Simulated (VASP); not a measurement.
BiClO:

```
Bi Cl O
1.0
     3.88551    0.00000    0.00000
     0.00000    3.88551    0.00000
     0.00000    0.00000    7.34890
Bi Cl O
2 2 2
Direct
  0.00000 0.50000 0.67096
  0.50000 0.00000 0.32904
  0.50000 0.00000 0.85280
  0.00000 0.50000 0.14720
  0.50000 0.50000 0.50000
  0.00000 0.00000 0.50000
```

```yaml
Program: VASP 6.6.1
Task: relaxation of cell and atoms
Functional: PBE
Potentials_or_basis: VASP PAW PBE potentials, release 64 (Bi_d_GW, Cl_GW, O_GW)
Cutoff: 630 eV
k_mesh: 7 × 7 × 4
Occupations: fermi-dirac, width 0.05 eV
Spin: no spin polarisation
```

At the start: pressure 4.1 GPa; volume 18.49 Å³/atom.

Question: Where does the relaxation end?

Answer: Over 36 steps the energy falls by 14.0 meV/atom and the volume is 20.42 Å³/atom (+10.4 %); space group P4/nmm (No. 129, to 0.05 Å).

The path:
```
step  energy change (eV)  largest force (eV/Å)  pressure (GPa)  volume (Å³)
   1              0.0000                0.3472            4.12       110.95
   2             -0.0165                0.6789           -2.72       118.75
   3             -0.0543                0.2381            0.15       115.09
   4             -0.0588                0.1231            0.07       115.61
   5             -0.0613                0.1122           -0.01       116.25
   6             -0.0614                0.1208           -0.03       116.40
   7             -0.0653                0.1130            0.02       116.71
   8             -0.0737                0.0950            0.20       117.62
   9             -0.0764                0.0635            0.72       119.37
  10             -0.0775                0.0688            0.53       118.80
  11             -0.0798                0.0744           -0.04       119.99
  12             -0.0798                0.1031           -0.24       120.36
  13             -0.0816                0.0634           -0.25       120.81
  14             -0.0829                0.0413           -0.25       121.72
  15             -0.0834                0.0608            0.16       121.23
  16             -0.0834                0.0506            0.07       121.34
  17             -0.0836                0.0059            0.03       121.36
  18             -0.0836                0.0061            0.03       121.36
  19             -0.0837                0.0076           -0.01       121.43
  20             -0.0837                0.0078            0.00       121.43
  21             -0.0837                0.0076            0.00       121.44
  22             -0.0837                0.0140            0.03       121.46
  23             -0.0837                0.0129            0.02       121.45
  24             -0.0837                0.0076            0.03       121.45
  25             -0.0837                0.0088            0.01       121.46
  26             -0.0837                0.0082            0.01       121.49
  27             -0.0837                0.0089            0.00       121.56
  28             -0.0838                0.0113           -0.02       121.70
  29             -0.0838                0.0146           -0.08       121.99
  30             -0.0838                0.0161           -0.08       122.00
  31             -0.0838                0.0129           -0.09       122.03
  32             -0.0838                0.0131           -0.07       122.11
  33             -0.0839                0.0152           -0.06       122.25
  34             -0.0839                0.0225           -0.02       122.54
  35             -0.0839                0.0202           -0.02       122.53
  36             -0.0839                0.0021           -0.01       122.52
```

Final structure:
```yaml
crystal:
  lattice:
    - [3.91204, 0.00000, 0.00000]
    - [0.00000, 3.91204, 0.00000]
    - [0.00000, 0.00000, 8.00606]
  atoms:
    - { symbol: Bi, position: [0.00000, 0.50000, 0.65959] }
    - { symbol: Bi, position: [0.50000, 0.00000, 0.34041] }
    - { symbol: Cl, position: [0.50000, 0.00000, 0.83289] }
    - { symbol: Cl, position: [0.00000, 0.50000, 0.16711] }
    - { symbol: O, position: [0.50000, 0.50000, 0.50000] }
    - { symbol: O, position: [0.00000, 0.00000, 0.50000] }
```

The cell as given is a measured one (18.49 Å³/atom); PBE puts the equilibrium volume +10.4 % from it, thermal expansion not counted.

Caveat: the volume moved by +10 % from the deposited cell, more than functionals usually miss.

Run time: the PBE cell relaxation behind this (6 atoms in its input) took 24 min (wall time) on one MPI rank of Intel Xeon 6975P-C (Granite Rapids). Command: `mpirun -np 1 vasp_std > vasp.out`. The host was shared with other jobs.
